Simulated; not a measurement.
Te2W:

```
W Te
1.0
     3.56155    0.00000    0.00000
    -1.78077    3.08439    0.00000
     0.00000    0.00000   14.84723
W Te
2 4
Direct
  0.66667 0.33333 0.75000
  0.33333 0.66667 0.25000
  0.33333 0.66667 0.62918
  0.66667 0.33333 0.37082
  0.66667 0.33333 0.12918
  0.33333 0.66667 0.87082
```

Measurements of this composition are mostly on another form, of space group No. 31.

```yaml
Program: an electronic-structure code
Task: single point
Functional: PBE
Potentials_or_basis: built-in PAW
Cutoff: "420 eV (not typed: the program's choice for these potentials)"
k_mesh: 9 × 9 × 2
Occupations: fermi-dirac, width 0.05 eV
Spin: no spin polarisation
```

On this cell: pressure 1.2 GPa; largest force 0.272 eV/Å; band gap on the k mesh 0.95 eV, direct.

The same run follows on a disturbed copy (atoms moved at random, drawn with an rms of 0.05 Å):

```
CELL_PARAMETERS angstrom
3.56155 0.00000 0.00000
-1.78077 3.08439 0.00000
0.00000 0.00000 14.84723
ATOMIC_POSITIONS crystal
W 0.66652 0.33877 0.75072
W 0.32907 0.67974 0.25131
Te 0.34023 0.66704 0.62515
Te 0.64501 0.32489 0.36975
Te 0.66722 0.35959 0.13259
Te 0.34514 0.67505 0.87438
```

**Question.** What changes?

**Answer.** The energy moves by +14.4 meV/atom; pressure 0.7 GPa; largest force 1.024 eV/Å; band gap on the k mesh 0.76 eV, direct.

Forces in eV/Å, atoms in the order of the input:
```
W    0.467 -0.041 -0.281
W   -0.227 -0.249 -0.083
Te  -0.225  0.092  0.635
Te   0.172  0.532  0.857
Te   0.064 -0.285 -0.778
Te  -0.250 -0.049 -0.351
```

Stress tensor (GPa, compression positive):
```
 0.33 -0.35  0.14
-0.35  0.54  1.13
 0.14  1.13  1.33
```

Caveats: odd divisions of the mesh miss points on the zone boundary, where band edges often lie, so the gap on the mesh can be too wide; spin-orbit coupling is left out, which moves the levels of the heavy elements; this functional lacks dispersion, which binds the layers, so the pressure and a relaxed spacing across them are unreliable (some runs).

A k mesh can miss the band edges.

Run times: of two timed runs behind this (PBE single point; inputs of 6 atoms), the shorter needed 6.1 s of wall time and the longer 40 s, on 2 threads of Arm Neoverse V1. Launch command: `dft run input.yaml --threads 2 --pin off --max-ram 5120MiB --backend cpu --events-out ev --progress --plain --runs-dir out`. The hosts were shared with other jobs. The program was a development build.
